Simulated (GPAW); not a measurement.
A run of GPAW 26.7.0:

The input run.py:

```python
from ase.dft.bandgap import bandgap
from ase.io import read, write
from ase.units import Bohr, GPa
from gpaw import GPAW, PW
from gpaw.elf import elf_from_dft_calculation

atoms = read('NbIr.xyz')

calc = GPAW(mode=PW(600),
            xc='LDA',
            kpts={'size': (9, 9, 7), 'gamma': True},
            occupations={'name': 'fermi-dirac', 'width': 0.05},
            nbands=27,
            convergence={'density': 1e-05, 'energy': 1e-05},
            maxiter=150,
            txt='gpaw.txt')
atoms.calc = calc
energy = atoms.get_potential_energy()
forces = atoms.get_forces()
stress = atoms.get_stress()
calc.write('gs.gpw')
write('result.traj', atoms)
print(f'Energy: {energy:.6f} eV')
print('Forces (eV/A):')
print(forces.round(4))
print('Stress (GPa):', (stress / GPa).round(3))
print('Fermi level:', round(calc.get_fermi_level(), 4), 'eV')
print(f'Gap: {bandgap(calc)[0]:.4f} eV, direct: {bandgap(calc, direct=True)[0]:.4f} eV')

# fields on the real-space grid
write('density.cube', atoms, data=calc.get_pseudo_density() * Bohr**3)
write('potential.cube', atoms, data=calc.get_electrostatic_potential())
write('elf.cube', atoms, data=elf_from_dft_calculation(calc).data)
```

File NbIr.xyz:

```xyz
2
Lattice="2.8503474350 0.0000000000 0.0000000000 0.0000000000 2.8503474350 0.0000000000 0.0000000000 0.0000000000 3.8610000000" Properties=species:S:1:pos:R:3 pbc="T T T"
Ir     0.0000000000      0.0000000000      0.0000000000
Nb     1.4251737175      1.4251737175      1.9305000000
```

Potentials or basis: the program's PAW data sets (release 1.2.1) made for this functional, pw.

Run with:

```bash
$ OMP_NUM_THREADS=1 python run.py
```

Hardware: 1 thread of Arm Neoverse V1, on a shared host.

Problem. How long does it take, and how much memory?

Solution. Run time: 41 s on 1 thread of Arm Neoverse V1, on a shared host, peak memory 0.17 GiB. Counts: scf iterations 10, plane waves 1056, bands 27, k points 60.
